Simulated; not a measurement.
# SnSeS: the effect of functional

The system is SnSeS.

```
Sn Se S
1.0
     3.78511    0.00000    0.00000
    -1.89255    3.27800    0.00000
     0.00000    0.00000    6.40617
Sn Se S
1 1 1
Direct
  0.33333 0.66667 0.00765
  0.00000 0.00000 0.75771
  0.66667 0.33333 0.23464
```

The cell comes from a database or a generator and needn't be the stable form of this composition.

The cell isn't the ideal one: volume scaled by 1.02.

Alike in all runs:

```yaml
Program: an electronic-structure code
Task: single point
Potentials_or_basis: all-electron LAPW, scalar-relativistic
Cutoff: 232 eV (chosen from the basis error)
Basis_error_allowed: 0.002 eV/atom
k_mesh: 8 × 8 × 4
Occupations: fermi-dirac, width 0.05 eV
Spin: no spin polarisation
```

**Question.** One run gave: gap on the mesh 0.89 eV; pressure -1.9 GPa; largest force 0.14 eV/Å. Which functional did it use?
A. PBEsol
B. r2SCAN
C. LDA

**Answer.** A.

```csv
functional,gap on the mesh (eV),pressure (GPa),largest force (eV/Å)
LDA,0.81,-3.5,0.26
r2SCAN,1.25,-1.4,0.21
PBEsol,0.89,-1.9,0.14
```

Caveats: spin-orbit coupling is left out, which moves the levels of the heavy elements; this functional lacks dispersion, which binds the layers, so the pressure and a relaxed spacing across them are unreliable (some runs).

A k mesh can miss the band edges.

Wall time of the runs with 3 atoms in the input: LDA single point, 17 s; PBEsol single point, 18 s; r2SCAN single point, 21 s. They ran on 2 threads of Arm Neoverse V2. Launch command: `dft run input.yaml --threads 2 --pin off --max-ram 6144MiB --backend cpu --events-out ev --progress --plain --runs-dir out`. Each time covers all that its run computed. The hosts were shared with other jobs. The program was a development build.
